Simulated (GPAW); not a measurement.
The system is SiO2.

```
Si O
1.0
     3.97557    2.29530    2.61654
    -3.97557    2.29530    2.61654
     0.00000   -4.59060    2.61654
Si O
3 6
Direct
  0.28433 0.50000 0.71567
  0.50000 0.71567 0.28433
  0.71567 0.28433 0.50000
  0.33352 0.66648 0.00000
  0.66648 0.00000 0.33352
  0.00000 0.33352 0.66648
  0.69051 0.50000 0.30949
  0.50000 0.30949 0.69051
  0.30949 0.69051 0.50000
```

The cell comes from a database or a generator and needn't be the stable form of this composition.

| Item | Value |
| --- | --- |
| Program | GPAW 26.7.0 |
| Task | relaxation of cell and atoms |
| Functional | PBE |
| Dispersion | D4 |
| Potentials or basis | GPAW PAW data sets (gpaw-data 1.2.1) |
| Cutoff | 800 eV |
| Basis | pw |
| k mesh | 3 × 3 × 3 |
| Occupations | fermi-dirac, width 0.05 eV |
| Spin | no spin polarisation |

At the start: pressure 5.5 GPa; volume 15.92 Å³/atom.

Problem. Where does the relaxation end?

Solution. Over 12 steps the energy falls by 11.6 meV/atom and the volume is 16.24 Å³/atom (+2.1 %); space group R32 (No. 155, to 0.05 Å).

Step by step:
```tsv
step	energy change (eV)	largest force (eV/Å)	pressure (GPa)	volume (Å³)
1	0.0000	0.7206	5.53	143.26
2	-0.0422	0.4951	4.33	143.63
3	-0.0914	0.1183	1.18	144.71
4	-0.0939	0.1368	0.92	144.87
5	-0.1007	0.0941	0.15	145.47
6	-0.1018	0.0396	0.12	145.61
7	-0.1022	0.0407	0.19	145.65
8	-0.1025	0.0386	0.23	145.69
9	-0.1032	0.0642	0.24	145.84
10	-0.1039	0.0595	0.15	146.03
11	-0.1043	0.0272	0.01	146.18
12	-0.1044	0.0055	-0.05	146.20
```

Final structure:
```
Si O
1.0
     3.99333    2.30555    2.64661
    -3.99333    2.30555    2.64661
     0.00000   -4.61109    2.64661
Si O
3 6
Cartesian
  -0.8635 -1.4956 3.9699
  -0.8635 1.4956 3.9699
  1.7270 0.0000 3.9699
  -1.3620 2.3055 2.6466
  2.6776 0.0267 2.6466
  -1.3157 -2.3323 2.6466
  0.7735 1.3397 3.9699
  0.7735 -1.3397 3.9699
  -1.5470 0.0000 3.9699
```

Caveat: the k mesh is coarse; the real-space grid changes only in steps as the cell moves.

Cost: the PBE+D4 cell relaxation behind this (9 atoms in its input) took 6.5 min of wall time on one thread of Arm Neoverse V2. The host was shared with other jobs.
